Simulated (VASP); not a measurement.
CsBrF6:

```
Cs Br F
1.0
     3.89967    2.25148    2.65423
    -3.89967    2.25148    2.65423
     0.00000   -4.50295    2.65423
Cs Br F
1 1 6
Cartesian
  0.0000 0.0000 3.9813
  0.0000 0.0000 0.0000
  -0.4083 -3.0564 3.7401
  -2.4428 1.8818 3.7401
  2.8511 1.1746 3.7401
  0.4083 3.0564 4.2226
  2.4428 -1.8818 4.2226
  -2.8511 -1.1746 4.2226
```

- Program: VASP 6.6.1
- Task: single point
- Functional: PBE
- Potentials or basis: VASP PAW PBE potentials, release 64 (Cs_sv, Br, F)
- Cutoff: 520 eV
- k mesh: 5 × 5 × 5
- Occupations: fermi-dirac, width 0.05 eV
- Spin: no spin polarisation

On this cell: pressure 5.9 GPa; largest force 1.021 eV/Å; band gap on the k mesh 4.27 eV, direct.

The same run follows on a disturbed copy (atoms moved at random, drawn with an rms of 0.05 Å):

```
Cs Br F
1.0
     3.89967    2.25148    2.65423
    -3.89967    2.25148    2.65423
     0.00000   -4.50295    2.65423
Cs Br F
1 1 6
Direct
  0.50738 0.49914 0.50647
  0.00644 0.00096 0.99127
  0.20024 0.30185 0.91960
  0.29727 0.93037 0.18963
  0.92518 0.19329 0.29582
  0.81486 0.70843 0.07820
  0.70341 0.07731 0.81198
  0.08069 0.82129 0.70856
```

**Question.** What does the disturbed cell give?

**Answer.** The energy moves by +18.1 meV/atom; pressure 6.8 GPa; largest force 2.707 eV/Å; band gap on the k mesh 4.12 eV, direct.

Forces in eV/Å, atoms in the order of the input:
```
Cs   0.005  0.089 -0.105
Br  -1.616 -1.569  1.501
F   -0.218  0.769  0.469
F    1.148 -0.207  0.643
F   -0.352 -0.325  0.406
F    0.332 -0.635 -0.617
F   -0.836  0.352 -0.751
F    1.538  1.526 -1.545
```

Stress tensor (GPa, compression positive):
```
 7.16  0.60 -0.42
 0.60  6.28 -1.03
-0.42 -1.03  6.86
```

Caveats: spin-orbit coupling is left out, which moves the levels of the heavy elements; an odd mesh through Γ misses points on the zone boundary, where band edges often lie; forces of over 1 eV/Å show positions far from the minimum, so gaps and moduli don't describe the material at rest (some runs).

Run times: of two timed runs behind this (PBE single point; inputs of 8 atoms), the shorter took 3.4 min of wall time and the longer 10 min, on one MPI rank of AMD EPYC 7R43 (Zen 3). Launch command: `mpirun -np 1 vasp_std > vasp.out`. The hosts were shared with other jobs, which can slow a run.
